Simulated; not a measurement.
CdSe with nitrogen replacing Se — gradients around a point defect

Defect: nitrogen replacing Se, cell charge -1, 32 atoms; a supercell of CdSe (wurtzite type, P6_3mc) built from a COD entry, with the ions relaxed around the defect (PBE).

```cif
data_Cd16Se15N
_symmetry_space_group_name_H-M 'P3m1'
_symmetry_Int_Tables_number 156
_cell_length_a 8.6000
_cell_length_b 8.6000
_cell_length_c 14.0400
_cell_angle_alpha 90.000
_cell_angle_beta 90.000
_cell_angle_gamma 120.000
loop_
_atom_site_label
_atom_site_type_symbol
_atom_site_symmetry_multiplicity
_atom_site_Wyckoff_symbol
_atom_site_fract_x
_atom_site_fract_y
_atom_site_fract_z
Cd1 Cd 1 a 0.0000 0.0000 0.0357
Cd2 Cd 1 a 0.0000 0.0000 0.5040
Cd3 Cd 3 d 0.0020 0.5010 0.0072
Cd4 Cd 3 d 0.0032 0.5016 0.4964
Cd9 Cd 3 d 0.1398 0.8602 0.2392
Cd10 Cd 3 d 0.1667 0.8333 0.7577
Cd15 Cd 1 c 0.6667 0.3333 0.2430
Cd16 Cd 1 c 0.6667 0.3333 0.7516
N N 1 a 0.0000 0.0000 0.1909
Se18 Se 1 a 0.0000 0.0000 0.6923
Se19 Se 3 d 0.0096 0.5048 0.1951
Se20 Se 3 d 0.0026 0.5013 0.6879
Se25 Se 3 d 0.1643 0.8357 0.4326
Se26 Se 3 d 0.1620 0.8380 0.9459
Se31 Se 1 c 0.6667 0.3333 0.4365
Se32 Se 1 c 0.6667 0.3333 0.9401
```

One atom of each set is listed.

Method: Kohn–Sham DFT, PBE, plane waves and PAW, scalar-relativistic, 420 eV cutoff, Γ-centred 3×3×2 k-points, Fermi–Dirac smearing 0.01 eV, cell charge -1.

V_zz is the principal component of the electric field gradient with the largest magnitude, η = (V_xx − V_yy)/V_zz and C_Q = eQV_zz/h.

Moments used: Q(14N) = 20.44 mb. A dash for C_Q marks nuclei without such a moment.

The last gradient column comes from a run on the pure host: its own cell of 4 atoms at the same lattice, PBE, 9×9×5 k-points, ions relaxed with PBE. Small differences can come from the two k-meshes.

(1) What gradients do the nuclei at and around the defect feel?

## Answers

(1) The run is not spin-polarised.

```csv
site,atoms alike,distance (Å),V_zz (10²¹ V/m²),η,C_Q (MHz),V_zz (η) in the pure host
N,1,0.00,-0.46,0.00,-0.230,Se 0.29 (0.00)
Cd1,1,2.18,-13.57,0.00,–,0.079 (0.00)
Cd9,3,2.19,-13.54,0.03,–,0.079 (0.00)
Se25,3,4.18,-3.15,0.62,–,0.29 (0.00)
Se26,3,4.20,4.27,0.74,–,0.29 (0.00)
Se19,3,4.30,-3.69,0.83,–,0.29 (0.00)
Cd2,1,4.40,0.038,0.00,–,0.079 (0.00)
Cd3,3,5.01,1.77,0.88,–,0.079 (0.00)
Cd15,1,5.02,4.68,0.00,–,0.079 (0.00)
Cd16,1,7.92,-0.35,0.00,–,0.079 (0.00)
Se20,3,8.20,1.20,0.19,–,0.29 (0.00)
```

The nearest sites are listed, then the nearest (where missing) and the farthest of each element: 11 of 16 sites, with |V_zz| up to 2.42 on the others.

Against the pure host, among the host's own atoms, the gradient tensor moves most on Cd1 at 2.18 Å, by 13.65 along its most changed direction (V_zz from 0.079 to -13.57); on Se20, the farthest listed (8.20 Å), it moves by 0.95. On Cd9, Se19 and Cd3 the largest value lies along another axis than in the host, so the two V_zz can't be compared directly. On Cd1 and Cd16 the defect's part outweighs the host's, and V_zz turns sign along the same axis.

The impurity has 4 Cd at 2.18–2.19 Å.

The defect repeats with the cell of 32 atoms, so it feels its images. Se19, Cd3, Cd15, Cd16 and Se20 lie about as near to a second image as to the first, so V_zz and η there (zeros too) aren't those beside a lone defect. The relaxation keeps the site symmetry 3m of the start, so the impurity can move only along its axis; a start off the site could end lower. A uniform background compensates the cell's charge. Without spin–orbit coupling (the program notes it for Cd) the gradients can shift by some per cent, and by up to a factor of two as the program warns. With a gap of 0.4 eV on this mesh, small gradients can still move by 0.1 × 10²¹ V/m² or more as the k-mesh gets denser. Where η is near 1 the sign of V_zz means little.

Cost: of two timed runs behind this (inputs of 4 to 32 atoms), the shorter took 80 s of wall time and the longer 6.7 min, on 1 to 4 threads of Arm Neoverse N1 or Arm Neoverse V1. Launch command of the longer: `dft run input.yaml --threads 4 --pin off --max-ram 8192MiB --backend cpu --events-out ev --progress --plain --runs-dir out`. The machines were shared with other jobs. The program was a development build.
